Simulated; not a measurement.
A plane-wave DFT run (scalar-relativistic PAW potentials unless the input names others): input and command.

```yaml
crystal:
  lattice:
    - [1.2509260163, 0.7222224722, 7.0386793458]
    - [-1.2509260163, 0.7222224722, 7.0386793458]
    - [0.0, -1.4444449445, 7.0386793458]
  atoms:
    - { symbol: C, position: [0.0811523517, 0.0811523517, 0.0811523517] }
    - { symbol: C, position: [0.9188476483, 0.9188476483, 0.9188476483] }
    - { symbol: C, position: [0.2521616043, 0.2521616043, 0.2521616043] }
    - { symbol: C, position: [0.7478383957, 0.7478383957, 0.7478383957] }
basis:
  ecutwfc: 420
  ecutrho_ratio: 0
kpoints:
  mp_grid: { grid: [18, 18, 18] }
hamiltonian:
  xc: pbe
  dispersion: d3bj
scf:
  occupations: { method: gaussian, width: 0.03 }
  max_iter: 60
output:
  forces: true
  eigenvalues: true
  stress: true
```

```bash
dft run input.yaml --threads 2 --pin off --max-ram 5120MiB --backend cpu --events-out ev --progress --plain --runs-dir out
```

**Question.** What is wrong with this input?

**Answer.** The program refuses it, because of a density cutoff too low for products of the waves, which reach up to 4 times the waves' cutoff (basis.ecutrho_ratio: not typed → 0). Without that key it is accepted.

Abridged log:
```
Error: invalid value for `basis.ecutrho_ratio`: must be in [1, 1024]; got 0
```